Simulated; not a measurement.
## NiBr2: levels along high-symmetry lines

```yaml
crystal:
  lattice:
    - [1.85750, 1.07243, 6.10000]
    - [-1.85750, 1.07243, 6.10000]
    - [0.00000, -2.14486, 6.10000]
  atoms:
    - { symbol: Ni, position: [0.00000, 0.00000, 0.00000] }
    - { symbol: Br, position: [0.25500, 0.25500, 0.25500] }
    - { symbol: Br, position: [0.74500, 0.74500, 0.74500] }
```

Atom numbers follow the list: Ni1, Br2, Br3.

The cell is COD entry 1010054, as deposited and not checked against the literature; nothing was relaxed. It is an old determination, and later ones may differ.

Other magnetic orders may lie lower; this is the state that the run reached.

These are results of an electronic-structure code, DFT, PBE, all-electron LAPW, scalar-relativistic, not measurements.

Settings: a Γ-centred 12×12×12 k mesh, Fermi–Dirac smearing of 0.05 eV, basis error target 1 meV/atom, spin-polarised from start moments Ni1 1.5 μB, ending with a cell moment of 2.00 μB.

Points in fractions of the reciprocal vectors of this cell: Γ (0, 0, 0), T (0.5, 0.5, 0.5), H2 (0.813, 0.187, 0.5), H0 (0.5, -0.187, 0.187), L (0.5, 0, 0), S0 (0.344, -0.344, 0), S2 (0.656, 0, 0.344), F (0.5, 0, 0.5). The path joins them by straight lines in the order Γ–T–H2–H0–L–Γ–S0–S2–F; legs that retrace an earlier one aren't tabulated. Energies are in eV from the top of the valence band.

Q: List the spin-up levels at T between -8 and 6 eV.

A: -4.18, -3.64 (×2), -2.42, -1.88 (×2), -1.45, -1.20 (×2), 0.00 (×2), 5.04, 5.49.

Q: List the spin-up levels at S0 between -8 and 6 eV.

A: -4.63, -4.13, -4.04, -3.46, -3.26, -2.87, -1.66, -1.40, -1.40, -0.71, -0.62, 5.15.

Q: List the spin-down levels at H0 between -8 and 6 eV.

A: -4.46, -3.93, -3.59, -2.92, -2.22, -2.14, -0.87, -0.65, -0.63, 1.00, 1.08, 5.43.

Q: What is the band gap?

A: 0.74 eV.

Cost: the run behind this (3 atoms in its input) took 3 min of wall time on one thread (processor not recorded). The program was a development build.
